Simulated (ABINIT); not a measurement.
The system is ZrS.

```
Zr S
1.0
     0.00000    2.62500    2.62500
     2.62500    0.00000    2.62500
     2.62500    2.62500    0.00000
Zr S
1 1
Direct
  0.00000 0.00000 0.00000
  0.50000 0.50000 0.50000
```

* Program: ABINIT 10.8.3 (patched build)
* Task: single point
* Functional: PBEsol
* Potentials or basis: PseudoDojo NC SR PBEsol v0.4.1 standard
* Cutoff: 898 eV
* k mesh: 9 × 9 × 9
* Occupations: fermi-dirac, width 0.05 eV
* Spin: no spin polarisation

On this cell: pressure -6.4 GPa; largest force zero by symmetry; band gap on the k mesh none (metal or under the smearing width).

The same run follows on a disturbed copy (atoms moved at random, drawn with an rms of 0.05 Å):

```
Zr S
1.0
     0.00000    2.62500    2.62500
     2.62500    0.00000    2.62500
     2.62500    2.62500    0.00000
Zr S
1 1
Direct
  0.00583 0.01484 0.98519
  0.50220 0.49260 0.49429
```

Task: What changes?

Result: The energy (extrapolated to zero smearing) moves by +6.5 meV/atom; pressure -6.0 GPa; largest force 0.349 eV/Å; band gap on the k mesh none (metal or under the smearing width).

Forces on the atoms (eV/Å):
```
Zr  -0.149  0.061 -0.310
S    0.149 -0.061  0.310
```

Stress tensor (GPa, compression positive):
```
-6.22  0.03 -0.13
 0.03 -6.44  0.05
-0.13  0.05 -5.42
```

Of two timed runs behind this (PBEsol single point; inputs of 2 atoms), the shorter needed 26 s of wall time and the longer 4.9 min, on one thread of Arm Neoverse V2. Launch command: `abinit run.abi > log 2>&1`. The hosts were shared with other jobs, which can slow a run.
